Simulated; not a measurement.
Pb: the effect of functional

Pb:

```xyz
2
Lattice="2.9975 -1.7267 0.0000 2.9975 1.7267 0.0000 -2.0869 0.0000 6.0128" Properties=species:S:1:pos:R:3 pbc="T T T"
Pb    3.9309    0.0000    4.3671
Pb   -0.0227    0.0000    1.6458
```

This isn't the form of Pb at room conditions, which is fcc.

The cell isn't the ideal one: volume scaled by 0.96.

Alike in all runs:

- Program: an electronic-structure code
- Task: single point
- Potentials or basis: all-electron LAPW, scalar-relativistic
- Cutoff: 181 eV (chosen from the basis error)
- Basis error allowed: 0.001 eV/atom
- k mesh: 9 × 9 × 5
- Occupations: fermi-dirac, width 0.05 eV
- Spin: no spin polarisation

Q: One run gave: pressure 1.5 GPa; largest force 0.08 eV/Å. Which functional did it use?
A. LDA
B. PBEsol
C. r2SCAN

A: C.

| functional | pressure (GPa) | largest force (eV/Å) |
| --- | --- | --- |
| LDA | -1.6 | 0.11 |
| PBEsol | -0.1 | 0.07 |
| r2SCAN | 1.5 | 0.08 |

Runs at the PBE level aren't shown here.

Timing: 3 timed runs behind this (inputs of 2 atoms) needed 24 to 30 s of wall time each, on one thread of Intel Xeon Platinum 8488C (Sapphire Rapids). The hosts were shared, and the program was a development build.
